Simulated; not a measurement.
## Varying the input for MoSe$_{2}$

The reference input for the program (plane-wave DFT with PAW):

```yaml
crystal:
  lattice:
    - [1.6600684646, 0.9584409749, 6.859786385]
    - [-1.6600684646, 0.9584409749, 6.859786385]
    - [0.0, -1.9168819498, 6.859786385]
  atoms:
    - { symbol: Mo, position: [0.66675996, 0.66675996, 0.66675996], spin: 1.0 }
    - { symbol: Se, position: [0.41384459, 0.41384459, 0.41384459] }
    - { symbol: Se, position: [0.25306245, 0.25306245, 0.25306245] }
basis:
  ecutwfc: 420
kpoints:
  mp_grid: { grid: [6, 6, 6] }
hamiltonian:
  xc: pbe
scf:
  occupations: { method: gaussian, width: 0.1 }
  lower_state_search: "off"
output:
  forces: true
  stress: true
  eigenvalues: true
  populations: true
magnetization:
  spin_polarized: true
```

Command:

```bash
dft run input.yaml --threads 1 --pin off --max-ram 1331MiB --backend cpu --events-out ev --progress --plain --runs-dir out
```

The run converges in 15 SCF iterations on 32 irreducible k-points: pressure 1.38 GPa, largest force 0.224 eV/Å, gap on the sampled k-points 1.14 eV, cell moment 0.00 μB. It warns that the starting moments were lost.

These settings were drawn at random to show what each does; none of the numbers is a converged property of the crystal. Each trial's input is given as a difference from the reference's; energies are extrapolated to zero smearing where there is one, and pressure is positive in compression. Charged cells sit in a uniform background, and their pressures hang on that convention.

Question: Trial 1:

```diff
 crystal:
   atoms:
-    - { symbol: Mo, position: [0.66675996, 0.66675996, 0.66675996], spin: 1.0 }
+    - { symbol: Mo, position: [0.66675996, 0.66675996, 0.66675996] }
 basis:
-  ecutwfc: 420
+  ecutwfc: high
 kpoints:
-  mp_grid: { grid: [6, 6, 6] }
+  mp_grid: { grid: [4, 1, 5] }
 hamiltonian:
-  xc: pbe
+  xc: r2scan
 scf:
-  occupations: { method: gaussian, width: 0.1 }
-  lower_state_search: "off"
+  occupations: { method: fermi_dirac, width: 0.0016 }
+  max_iter: 100
 output:
-  populations: true
-magnetization:
-  spin_polarized: true
```

What does the program give?

Answer: The program refuses the input:

```text
Error: YAML parse error: error: line 11 column 12: expected `<number> [<unit>]`, got `high`
```

Question: Trial 2:

```diff
 crystal:
   atoms:
-    - { symbol: Mo, position: [0.66675996, 0.66675996, 0.66675996], spin: 1.0 }
+    - { symbol: Mo, position: [0.66675996, 0.66675996, 0.66675996] }
 kpoints:
-  mp_grid: { grid: [6, 6, 6] }
+  mp_grid: { grid: [3, 3, 3] }
 scf:
-  occupations: { method: gaussian, width: 0.1 }
-  lower_state_search: "off"
+  occupations: { method: fermi_dirac }
-magnetization:
-  spin_polarized: true
```

What does the program give?

Answer: The run converges in 7 SCF iterations on 6 irreducible k-points: energy 17.6 meV per atom below the reference, pressure 1.02 GPa, largest force 0.029 eV/Å, gap on the sampled k-points 1.30 eV.

Question: Trial 3:

```diff
 crystal:
   atoms:
-    - { symbol: Mo, position: [0.66675996, 0.66675996, 0.66675996], spin: 1.0 }
+    - { symbol: Mo, position: [0.66675996, 0.66675996, 0.66675996] }
 basis:
-  ecutwfc: 420
+  ecutwfc: 40
 scf:
-  occupations: { method: gaussian, width: 0.1 }
-  lower_state_search: "off"
+  occupations: { method: gaussian, width: 0.011 }
+  convergence: { dr2_threshold: "1e-13 eV" }
+  max_iter: 69
 output:
-  populations: true
-magnetization:
-  spin_polarized: true
```

What happens?

Answer: The run converges in 19 SCF iterations on 32 irreducible k-points: energy 1320 eV per atom above the reference, pressure -5230 GPa (unreliable at so low a cutoff), largest force 36.000 eV/Å (unreliable too), no gap. It warns that the cutoff lies under the recommended one, 420 eV for these potentials.

Question: Trial 4 (origin moved):

```diff
 crystal:
   atoms:
-    - { symbol: Mo, position: [0.66675996, 0.66675996, 0.66675996], spin: 1.0 }
-    - { symbol: Se, position: [0.41384459, 0.41384459, 0.41384459] }
-    - { symbol: Se, position: [0.25306245, 0.25306245, 0.25306245] }
+    - { symbol: Mo, position: [1.50875996, 0.72875996, 1.47275996] }
+    - { symbol: Se, position: [1.25584459, 0.47584459, 1.21984459] }
+    - { symbol: Se, position: [1.09506245, 0.31506245, 1.05906245] }
+total_charge: 0.1
 basis:
-  ecutwfc: 420
+  ecutwfc: 330
 kpoints:
-  mp_grid: { grid: [6, 6, 6] }
+  mp_grid: { grid: [3, 3, 3] }
 scf:
-  occupations: { method: gaussian, width: 0.1 }
-  lower_state_search: "off"
+  occupations: { method: methfessel_paxton, width: 0.61 }
 output:
-  populations: true
-magnetization:
-  spin_polarized: true
```

How does this run end?

Answer: The run converges in 8 SCF iterations on 6 irreducible k-points: pressure 1.23 GPa (with the neutralising background of the charged cell), largest force 0.033 eV/Å, no gap. It warns that the cutoff lies under the recommended one, 420 eV for these potentials.

Run times: 4 of the runs behind this (PBE single point; inputs of 3 atoms) took 4.9 to 48 s of wall time each, on one thread (processor not recorded). The program was a development build.
